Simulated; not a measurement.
Here is a calculation.

input.yaml

```yaml
crystal:
  lattice:
    - [1.500843248, 0.8665122532, 5.76671378]
    - [-1.500843248, 0.8665122532, 5.76671378]
    - [0.0, -1.7330245065, 5.76671378]
  atoms:
    - { symbol: Al, position: [0.30673961, 0.30673961, 0.30673961] }
    - { symbol: Al, position: [0.80706128, 0.80706128, 0.80706128] }
    - { symbol: O, position: [0.19349481, 0.19349481, 0.19349481] }
    - { symbol: O, position: [0.41787587, 0.41787587, 0.41787587] }
    - { symbol: O, position: [0.97182741, 0.97182741, 0.97182741] }
hamiltonian:
  xc: pbesol
  pseudopotentials: { kind: paw }
kpoints:
  mp_grid: { grid: [10, 10, 10] }
scf:
  occupations: { method: fermi_dirac, width: 0.05 }
output:
  forces: true
  stress: true
  eigenvalues: true
relax:
  f_tol: 0.01
  max_steps: 40
  cell: { stress_tol: 0.05, p_target: 20.0 }
```

Potentials or basis: built-in PAW.

The run is started by

```console
$ dft run input.yaml --threads 2 --pin off --max-ram 5632MiB --backend cpu --events-out ev --progress --plain --runs-dir out
```

(1) Estimate the space group after relaxing (to 0.05 Å).

(2) Predict the band gap on the k mesh.

(3) Estimate the relaxed cell.

(4) Predict the relaxed volume.

Answers

(1) R3m (No. 160).

(2) 4.73 eV, direct.

(3) a = 5.851 Å, b = 5.851 Å, c = 5.851 Å, α = 29.16°, β = 29.16°, γ = 29.16°.

(4) 8.42 Å³/atom.

Caveat: the plane-wave basis is chosen anew once the cell has moved, so the energies of steps on either side of that aren't comparable; the pressure holds a Pulay correction of +0.9 GPa for the finite cutoff; the PAW data sets come from PBE, with cores solved anew for the run's functional, which leaves a small shift of forces and pressure.

Run time: the PBEsol cell relaxation behind this (5 atoms in its input) took 20 s of wall time on 2 threads of Intel Xeon 6975P-C (Granite Rapids), with a peak memory of 0.47 GiB. The host was shared with other jobs. The program was a development build.
